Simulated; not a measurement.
## CSe2: energy from the work of forces and stress

```
CELL_PARAMETERS angstrom
3.56977 -2.99478 0.00000
3.56977 2.99478 0.00000
0.00000 0.00000 9.46265
ATOMIC_POSITIONS crystal
C 0.50000 0.50000 0.50000
C 0.00000 0.00000 0.00000
Se 0.71242 0.28758 0.62062
Se 0.28758 0.71242 0.37938
Se 0.78758 0.21242 0.12061
Se 0.21242 0.78758 0.87938
```

Theory: DFT PBE, scalar-relativistic, plane waves, PAW.

Cutoff 420 eV; k points 6×6×4 on the computed 6-atom cell (Γ-centred); Gaussian smearing, width 0.02 eV; no spin polarisation.

At the start the stress (GPa, compression positive, xx yy zz yz xz xy) is 0.34 -0.19 -0.13 0.00 0.00 0.00 and the forces (eV/Å) are C1 (0.00, 0.00, 0.00); C2 (0.00, 0.00, 0.00); Se3 (0.00, 0.14, -0.11); Se4 (0.00, -0.14, 0.11); Se5 (0.00, -0.14, -0.11); Se6 (0.00, 0.14, 0.11). Each variant moves atoms by u and then strains the cell by ε, so an atom ends at (r + u)(1 + ε); shears are tensor components, each standing twice in ε. The starting volume is 202.32 Å³.

Variant 1: strain (xx yy zz yz xz xy, %) 4.11 -1.24 5.41 0.14 0.00 0.00, moves (Å) Se3 (0.000, -0.017, -0.016); Se4 (0.000, 0.017, 0.016); Se5 (0.000, -0.040, 0.023); Se6 (0.000, 0.040, -0.023). There the stress is 0.12 -2.61 -2.52 0.27 0.00 0.00 GPa and the forces (eV/Å) are C1 (0.00, 0.00, 0.00); C2 (0.00, 0.00, 0.00); Se3 (0.00, 0.88, -0.79); Se4 (0.00, -0.88, 0.79); Se5 (0.00, -0.66, -0.67); Se6 (0.00, 0.66, 0.67).

Variant 2: no strain, moves (Å) Se5 (-0.231, 0.116, 0.272). There the stress is 0.20 -4.22 -4.20 -4.15 0.69 0.60 GPa and the forces (eV/Å) are C1 (0.01, 0.10, -0.07); C2 (-0.82, 2.68, 2.96); Se3 (0.00, 0.07, -0.01); Se4 (-0.02, -0.17, 0.09); Se5 (0.74, -3.29, -3.47); Se6 (0.10, 0.61, 0.49).

Variant 3: strain (xx yy zz yz xz xy, %) -1.65 -7.09 -0.53 1.10 0.00 0.00, moves (Å) C2 (-0.066, 0.000, 0.000); Se3 (0.075, 0.020, -0.021); Se4 (0.075, -0.020, 0.021); Se5 (-0.042, 0.006, 0.020); Se6 (-0.042, -0.006, -0.020). There the stress is 0.48 11.28 10.19 -6.47 0.00 0.00 GPa and the forces (eV/Å) are C1 (-0.12, 0.00, 0.00); C2 (0.06, 0.00, 0.00); Se3 (0.06, -4.18, 4.00); Se4 (0.06, 4.18, -4.00); Se5 (-0.03, 0.88, 0.80); Se6 (-0.03, -0.88, -0.80).

Variant 4: no strain, moves (Å) C2 (-0.037, -0.030, -0.076). There the stress is 0.33 0.50 0.16 0.49 -0.10 -0.10 GPa and the forces (eV/Å) are C1 (0.00, 0.07, -0.06); C2 (0.12, 3.48, 3.26); Se3 (0.00, 0.10, -0.08); Se4 (0.00, -0.17, 0.13); Se5 (-0.11, -1.49, -1.46); Se6 (-0.01, -2.00, -1.79).

Task: Estimate each change of free energy from forces and stresses by the trapezoid rule along the path (r + tu)(1 + tε), t from 0 to 1, and compare with the computed change.

Result: The derivative of the energy along the path is −F·u(1 + tε) for the atoms and −V σ(1 + tε)⁻¹ : ε for the cell, with F, σ and V taken at t (σ positive in compression; 1 eV/Å³ = 160.2 GPa). Averaging t = 0 and t = 1 gives, in meV per atom:
```csv
variant,work on atoms,work on cell,sum,computed
1,-1.8,9.5,7.7,7.6
2,128.2,0.0,128.2,157.5
3,22.0,102.3,124.3,116.5
4,29.8,0.0,29.8,29.6
```

The rule is exact for a quadratic energy surface and overshoots a term ct³ by c/2, so the difference between the last two columns measures the net anharmonic part along the path (terms of opposite sign can cancel, and the finite basis adds a little): 1 to 19 % here. The largest difference belongs to a path far outside the harmonic range.

Each cell of CSe2 holds molecules, and where no dispersion correction was added their binding is poorly described.

Run times: 5 timed runs behind this (PBE single point; inputs of 6 atoms) needed 17 to 59 s of wall time each (median 23 s), on one thread (processor not recorded). The program was a development build.
